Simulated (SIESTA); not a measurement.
Fe2O3 (Hematite):

```xyz
10
Lattice="2.5190 1.4543 4.5907 -2.5190 1.4543 4.5907 0.0000 -2.9087 4.5907" Properties=species:S:1:pos:R:3 pbc="T T T"
Fe    0.0000    0.0000    4.8932
Fe    0.0000    0.0000    1.9928
Fe    0.0000    0.0000    8.8788
Fe    0.0000    0.0000   11.7792
O     0.7706   -1.5740    8.0337
O    -1.7484    0.1197    8.0337
O     0.9779    1.4543    8.0337
O    -0.7706    1.5740    5.7383
O     1.7484   -0.1197    5.7383
O    -0.9779   -1.4543    5.7383
```

Program: SIESTA 5.4.2. Alike in all runs: task band structure; spin collinear, ferromagnetic start; cell as given; k mesh 5 × 5 × 5; smearing fermi-dirac 0.05 eV; grid cutoff 800 Ry; energy shift 0.003 Ry.

Problem. Order these runs on this cell by their pressure, lowest first.
A. level PBE; potentials or basis PseudoDojo 0.4 standard (PBE files), TZP (energy shift 0.003 Ry; two zetas on semicore shells)
B. level AM05; potentials or basis PseudoDojo 0.4 standard (PBEsol files), DZP (energy shift 0.003 Ry; two zetas on semicore shells)
C. level PBE; potentials or basis PseudoDojo 0.4 standard (PBE files), SZ (energy shift 0.003 Ry)
D. level PBEsol; potentials or basis PseudoDojo 0.4 standard (PBEsol files), DZP (energy shift 0.003 Ry; two zetas on semicore shells)

Solution. C (-25.5 GPa), B (-11.1 GPa), D (-8.3 GPa), A (1.2 GPa).

Caveats: short orbitals over semicore shells can move pressures by several GPa; the basis of atomic orbitals isn't converged, which shifts pressures, moduli and gaps; only a ferromagnetic start was run, and an antiferromagnetic order may lie lower in energy; the potentials were made for another functional, which shifts forces and pressure (some runs); the basis has no polarisation orbitals (some runs); so large a pressure means that the cell lies far from this level's equilibrium, or that cutoff or potentials fall short (some runs).

Wall times with 10 atoms in the input: AM05 band structure, 3.9 min on one thread of Intel Xeon 6975P-C (Granite Rapids); PBE band structure (2 runs), 2.5 to 9.1 min each on one thread of Arm Neoverse V1; PBEsol band structure, 6.2 min on one thread of Arm Neoverse V1. Each time covers all that its run computed. The hosts were shared, so the times are rough.
